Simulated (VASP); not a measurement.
# CaSi2 (R-3m) in VASP: single point with PBE

Aim: the single point of CaSi2 with PBE.

All numbers are computed with VASP 6.6.1; they aren't measurements. Logs are shortened: lines on timing, memory, paths and dates and some standing lists are left out, and cuts for length are marked.

**1. Starting point**

It takes space group R-3m (No. 166, trigonal). The conventional cell has a = 3.845 Å, b = 3.845 Å, c = 15.844 Å, α = 90.00°, β = 90.00°, γ = 120.00°. Ca (site symmetry -3m) has 8 Si at 3.09 to 3.13 Å as nearest neighbours. Around Si (site symmetry 3m) lie 3 Si at 2.42 Å.

The cell is a database's computed one.

**2. Single point, PBE**

Contents of INCAR:

```
  PREC = Accurate
  ENCUT = 520
  EDIFF = 1E-6
  ISMEAR = 0
  SIGMA = 0.1
  LREAL = False
  LASPH = True
  NELM = 100
  ALGO = Fast
  ISIF = 2
  LWAVE = False
  LCHARG = False
  GGA = PE
  NBANDS = 16
```

Contents of KPOINTS:

```
Automatic mesh
0
Gamma
  15 15 15
```

Contents of POSCAR:

```
CaSi2
1.0
    1.9222644750      1.1098199121      5.2813472736
   -1.9222644750      1.1098199121      5.2813472736
    0.0000000000     -2.2196398242      5.2813472736
Ca Si
1 2
Direct
    0.0000000000      0.0000000000      0.0000000000
    0.8026322108      0.8026322108      0.8026322108
    0.1973677892      0.1973677892      0.1973677892
```

Potentials or basis: VASP PAW PBE potentials, release 64 (Ca_sv, Si).

The run is started by

```console
$ cat potpaw_PBE.64/Ca_sv/POTCAR potpaw_PBE.64/Si/POTCAR > POTCAR
$ mpirun -np 1 vasp_std > vasp.out
```

OUTCAR:

```text
PREC = Accurate
   ENCUT = 520
   EDIFF = 1E-6
   ISMEAR = 0
   LREAL = False
   LASPH = True
   NELM = 100
   ISIF = 2
   GGA = PE

 ion  position               nearest neighbor table
   1  0.000  0.000  0.000-   2 3.09   2 3.09   3 3.09   3 3.09   2 3.09   3 3.09   3 3.13   2 3.13

   2  0.803  0.803  0.803-   3 2.42   3 2.42   3 2.42   1 3.09   1 3.09   1 3.09   1 3.13
   3  0.197  0.197  0.197-   2 2.42   2 2.42   2 2.42   1 3.09   1 3.09   1 3.09   1 3.13

  LATTYP: Found a trigonal (rhomboedric) cell.
 ALAT       =     5.7288244844
 COS(alpha) =     0.7748223711

  Lattice vectors:

 A1 = (   1.9222644750,   1.1098199121,   5.2813472736)
 A2 = (  -1.9222644750,   1.1098199121,   5.2813472736)
 A3 = (   0.0000000000,  -2.2196398242,   5.2813472736)

Analysis of symmetry for initial positions (statically):
=====================================================================
 Subroutine PRICEL returns:
 Original cell was already a primitive cell.

 Routine SETGRP: Setting up the symmetry group for a
 trigonal (rhombohedral) supercell.

 Subroutine GETGRP returns: Found 12 space group operations
 (whereof 12 operations were pure point group operations)
 out of a pool of 12 trial point group operations.

The static configuration has the point symmetry D_3d.

Analysis of symmetry for dynamics (positions and initial velocities):
=====================================================================
 Subroutine PRICEL returns:
 Original cell was already a primitive cell.

 Routine SETGRP: Setting up the symmetry group for a
 trigonal (rhombohedral) supercell.

 Subroutine GETGRP returns: Found 12 space group operations
 (whereof 12 operations were pure point group operations)
 out of a pool of 12 trial point group operations.

The dynamic configuration has the point symmetry D_3d.

 Subroutine INISYM returns: Found 12 space group operations
 (whereof 12 operations are pure point group operations),
 and found     1 'primitive' translations

----------------------------------------------------------------------------------------

                                     Primitive cell

  volume of cell :      67.6023

  direct lattice vectors                    reciprocal lattice vectors
     1.922264475  1.109819912  5.281347274     0.260109889  0.150174515  0.063115208
    -1.922264475  1.109819912  5.281347274    -0.260109889  0.150174515  0.063115208
     0.000000000 -2.219639824  5.281347274     0.000000000 -0.300349029  0.063115208

  length of vectors
     5.728824484  5.728824484  5.728824484     0.306908894  0.306908894  0.306908894

  position of ions in fractional coordinates (direct lattice)
     0.000000000  0.000000000  0.000000000
     0.802632211  0.802632211  0.802632211
     0.197367789  0.197367789  0.197367789

  ion indices of the primitive-cell ions
   primitive index   ion index
                 1           1
                 2           2
                 3           3

----------------------------------------------------------------------------------------

 KPOINTS: Automatic mesh

Automatic generation of k-mesh.
 Grid dimensions read from file:
 generate k-points for:   15   15   15

 Generating k-lattice:

  Cartesian coordinates                     Fractional coordinates (reciprocal lattice)
     0.017340659  0.010011634  0.004207681     0.066666667  0.000000000  0.000000000
    -0.017340659  0.010011634  0.004207681     0.000000000  0.066666667  0.000000000
     0.000000000 -0.020023269  0.004207681     0.000000000  0.000000000  0.066666667

  Length of vectors
     0.020460593  0.020460593  0.020460593

  Shift w.r.t. Gamma in fractional coordinates (k-lattice)
     0.000000000  0.000000000  0.000000000

 Subroutine IBZKPT returns following result:
 ===========================================

 Found    344 irreducible k-points:

 Following reciprocal coordinates:
            Coordinates               Weight
  0.000000  0.000000  0.000000      1.000000
  0.066667 -0.000000 -0.000000      6.000000
  0.133333 -0.000000 -0.000000      6.000000
  0.200000 -0.000000 -0.000000      6.000000
  0.266667 -0.000000 -0.000000      6.000000
  0.333333 -0.000000 -0.000000      6.000000
[... 16 lines left out ...]
  0.133333  0.133333 -0.000000      6.000000
  0.200000  0.133333  0.000000     12.000000
 [... further k-points ...]
   k-points           NKPTS =    344   k-points in BZ     NKDIM =    344   number of bands    NBANDS=     16
   number of dos      NEDOS =    301   number of ions     NIONS =      3
   total plane-waves  NPLWV = 110592
   dimension x,y,z NGX =    48 NGY =   48 NGZ =   48
   dimension x,y,z NGXF=    96 NGYF=   96 NGZF=   96
   ions per type =               1   2
   NGX,Y,Z   is equivalent  to a cutoff of  13.93, 13.93, 13.93 a.u.
   NGXF,Y,Z  is equivalent  to a cutoff of  27.86, 27.86, 27.86 a.u.
 SYSTEM =  unknown system
   PREC   = accura    normal or accurate (medium, high low for compatibility)
   ISTART =      0    job   : 0-new  1-cont  2-samecut
   ICHARG =      2    charge: 1-file 2-atom 10-const
   ISPIN  =      1    spin polarized calculation?
   LNONCOLLINEAR =      F non collinear calculations
   LSORBIT =      F    spin-orbit coupling
   LASPH  =      T    aspherical Exc in radial PAW
   ENCUT  =  520.0 eV  38.22 Ry    6.18 a.u.  10.65 10.65 10.65*2*pi/ulx,y,z
   NELM   =    100;   NELMIN=  2; NELMDL= -5     # of ELM steps
   EDIFF  = 0.1E-05   stopping-criterion for ELM
   LREAL  =      F    real-space projection
   EDIFFG = 0.1E-04   stopping-criterion for IOM
   NSW    =      0    number of steps for IOM
   IBRION =     -1    ionic relax: 0-MD 1-quasi-New 2-CG
   NFREE  =      0    steps in history (QN), initial steepest desc. (CG)
   ISIF   =      2    stress and relaxation
   ISYM   =      2    0-nonsym 1-usesym 2-fastsym
   POTIM  = 0.5000    time-step for ionic-motion
   TEBEG  =    0.0;   TEEND  =   0.0 temperature during run
   PSTRESS=    0.0 pullay stress
   NELECT =      18.0000    total number of electrons
   NUPDOWN=      -1.0000    fix difference up-down
   EMIN   =  10.00;   EMAX   =-10.00  energy-range for DOS
   EFERMI =   0.00;   METHOD = LEGACY
   ISMEAR =     0;   SIGMA  =   0.10  broadening in eV -4-tet -1-fermi 0-gaus
   EFERMI_NEDOS =   21; number of points for ismear=-14 and -15
   IALGO  =     68    algorithm
   IMIX   =      4    mixing-type and parameters
     AMIX     =   0.40;   BMIX     =  1.00
     AMIX_MAG =   1.60;   BMIX_MAG =  1.00
  volume/ion in A,a.u.               =      22.53       152.07
  Fermi-wavevector in a.u.,A,eV,Ry     =   1.053202  1.990264 15.092059  1.109235
  Thomas-Fermi vector in A             =   2.188315
   LORBIT       =      0    0 simple, 1 ext, 2 COOP (PROOUT), +10 PAW based schemes
   GGA     = PE    functional components
   LHFCALC =     F    Hartree Fock is set to
   AEXX    =    0.0000 exact exchange contribution
   IVDW    =     0    specifies the selected vdW correction
   LEPSILON=     F    determine dielectric tensor
   LRPA    =     F    only Hartree local field effects (RPA)
 non-spin polarized calculation
 RMM-DIIS sequential band-by-band and
 Gauss-broadening in eV      SIGMA  =   0.10
  energy-cutoff  :      520.00
  volume of cell :       67.60
 maximum number of plane-waves:      1838
 NGX is ok and might be reduce to    48
   NGX = 21   NGY = 21   NGZ = 21

 number of electron      18.0000000 magnetization

 Free energy of the ion-electron system (eV)
  ---------------------------------------------------
  ext. energy  EPLUGINS =         0.00000000
  ---------------------------------------------------
  free energy    TOTEN  =       -13.92385215 eV

  energy without entropy =      -13.91998626  energy(sigma->0) =      -13.92191920

 E-fermi :   5.2615     XC(G=0):  -9.3432

 val. band max:        5.2425809121   @ k =  -0.2667  -0.2667   0.1333
 cond. band min:       5.2717355263   @ k =   0.4667   0.4667  -0.0000
 fundamental gap:      0.0291546143
 Fermi energy:         5.2614668451

 k-point     1 :       0.0000    0.0000    0.0000
  band No.  band energies     occupation
      1     -35.8236      2.00000
      2     -16.8657      2.00000
      3     -16.8142      2.00000
      4     -16.8142      2.00000
      5      -5.9574      2.00000
      6       0.9263      2.00000
[... 8 lines left out ...]
     15       9.4565      0.00000
     16       9.9150      0.00000

 k-point     2 :       0.0667   -0.0000   -0.0000
  band No.  band energies     occupation
      1     -35.8230      2.00000
      2     -16.8647      2.00000
      3     -16.8206      2.00000
      4     -16.8157      2.00000
      5      -5.9019      2.00000
      6       0.9170      2.00000
[... 8 lines left out ...]
     15       9.4684      0.00000
     16       9.7914      0.00000

 k-point     3 :       0.1333   -0.0000   -0.0000
  band No.  band energies     occupation
      1     -35.8215      2.00000
      2     -16.8617      2.00000
      3     -16.8385      2.00000
      4     -16.8198      2.00000
      5      -5.7367      2.00000
      6       0.8734      2.00000
[... 8 lines left out ...]
     15       9.2872      0.00000
     16       9.5454      0.00000

 k-point     4 :       0.2000   -0.0000   -0.0000
  band No.  band energies     occupation
      1     -35.8192      2.00000
      2     -16.8647      2.00000
      3     -16.8573      2.00000
      4     -16.8258      2.00000
      5      -5.4662      2.00000
      6       0.6988      2.00000
[... 8 lines left out ...]
     15       9.7021      0.00000
     16       9.8173      0.00000
[... 324 lines left out ...]
 k-point    22 :      -0.0667    0.0667    0.0000
  band No.  band energies     occupation
      1     -35.8220      2.00000
      2     -16.8625      2.00000
      3     -16.8325      2.00000
      4     -16.8187      2.00000
      5      -5.7951      2.00000
      6       0.9251      2.00000
[... 8 lines left out ...]
     15       9.3933      0.00000
     16       9.7695      0.00000

 k-point    23 :       0.1333    0.1333   -0.0000
  band No.  band energies     occupation
      1     -35.8215      2.00000
      2     -16.8624      2.00000
      3     -16.8384      2.00000
      4     -16.8198      2.00000
      5      -5.7216      2.00000
      6       0.7557      2.00000
[... 8 lines left out ...]
     15       9.3454      0.00000
     16       9.4668      0.00000

 k-point    24 :       0.2000    0.1333    0.0000
  band No.  band energies     occupation
      1     -35.8201      2.00000
      2     -16.8600      2.00000
      3     -16.8538      2.00000
      4     -16.8243      2.00000
      5      -5.5517      2.00000
      6       0.6674      2.00000
[... 8 lines left out ...]
     15       9.3911      0.00000
     16       9.7520      0.00000

 [... further k-points ...]

------------------------ aborting loop because EDIFF is reached ----------------------------------------

  FORCE on cell =-STRESS in cart. coord.  units (eV):
  Direction    XX          YY          ZZ          XY          YZ          ZX
  --------------------------------------------------------------------------------------
  -------------------------------------------------------------------------------------
  Total       -0.0174291     -0.0174291      0.0308726      0.0000000     -0.0000000      0.0000000
  in kB       -0.4130699     -0.4130699      0.7316824      0.0000000     -0.0000000      0.0000000
  external PRESSURE =      -0.0314858 kB  Pullay stress =       0.0000000 kB

 VOLUME and BASIS-vectors are now :
 -----------------------------------------------------------------------------
  energy-cutoff  :      520.00
  volume of cell :       67.60
      direct lattice vectors                 reciprocal lattice vectors
     1.922264475  1.109819912  5.281347274     0.260109889  0.150174515  0.063115208
    -1.922264475  1.109819912  5.281347274    -0.260109889  0.150174515  0.063115208
     0.000000000 -2.219639824  5.281347274     0.000000000 -0.300349029  0.063115208

 POSITION                                       TOTAL-FORCE (eV/Angst)
 -----------------------------------------------------------------------------------
      0.00000      0.00000      0.00000        -0.000000      0.000000     -0.000000
      0.00000      0.00000     12.71694         0.000000      0.000000      0.011527
      0.00000      0.00000      3.12710         0.000000     -0.000000     -0.011527
 -----------------------------------------------------------------------------------
    total drift:                                0.000000      0.000000      0.000000

  FREE ENERGIE OF THE ION-ELECTRON SYSTEM (eV)
  ---------------------------------------------------
  free  energy   TOTEN  =       -13.9238521457 eV

  energy  without entropy=      -13.9199862619  energy(sigma->0) =      -13.92191920
```

Run time: 15 min. Hardware: 1 thread of Intel Xeon Platinum 8559C (Emerald Rapids), shared host; peak memory 0.6 GiB.

What came out:

```yaml
Free_energy: -13.9239 eV
Pressure: 0.0 GPa
Largest_force: 0.012 eV/Å
Band_gap_on_the_k_mesh: none (metal or under the smearing width)
```

Forces in eV/Å, atoms in the order of the input:
```
Ca   0.000  0.000  0.000
Si   0.000  0.000  0.012
Si   0.000  0.000 -0.012
```

Levels at points of the mesh, in eV from the Fermi level:
```
           k point  band 6  band 7  band 8  band 9  band 10  band 11  band 12  band 13
(0.00, 0.00, 0.00)   -4.34   -2.43   -1.03   -1.03     1.88     2.89     2.89     2.90
```
